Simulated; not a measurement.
# TaRu: the cost of one run

Computed with an electronic-structure code (DFT PBE, scalar-relativistic, plane waves, PAW, unless a step's input says otherwise).

## (1) The starting structure

Symmetry: Cmmm, No. 65, orthorhombic system. The conventional cell has a = 3.308 Å, b = 4.683 Å, c = 4.162 Å, α = 90.00°, β = 90.00°, γ = 90.00°. Ta (site symmetry mmm) has 4 Ru at 2.66 Å and 4 Ta at 2.87 Å as nearest neighbours. Ru (site symmetry mmm) is surrounded by 4 Ta at 2.66 Å and 4 Ru at 2.87 Å.

Structure file:

```xyz
2
Lattice="1.6541 -2.3416 0.0000 1.6541 2.3416 0.0000 0.0000 0.0000 4.1624" Properties=species:S:1:pos:R:3 pbc="T T T"
Ta    1.6541    0.0000    2.0812
Ru    0.0000    0.0000    0.0000
```

The start is a polymorph listed in a database, not an invented cell.

## (2) Probe: one point on a coarse mesh

Input file input.yaml:

```yaml
crystal:
  lattice:
    - [1.65412199, -2.34161305, 0.0]
    - [1.65412199, 2.34161305, 0.0]
    - [0.0, 0.0, 4.16242313]
  atoms:
    - { symbol: Ta, position: [0.5, 0.5, 0.5] }
    - { symbol: Ru, position: [0.0, 0.0, 0.0] }
basis:
  ecutwfc: 420
kpoints:
  mp_grid: { grid: [6, 6, 4] }
hamiltonian:
  xc: pbe
scf:
  occupations: { method: gaussian, width: 0.1 }
  lower_state_search: "off"
output:
  forces: true
  stress: true
  eigenvalues: true
```

The run is started by

```
dft run input.yaml --threads 1 --pin off --max-ram 2560MiB --backend cpu --events-out ev --progress --plain --runs-dir out
```

**Question.** How long does this run take on 1 thread of Intel Xeon at 2.70GHz, shared host, and how much memory does it need?

About 1.8 s, with a peak of 0.33 GiB.
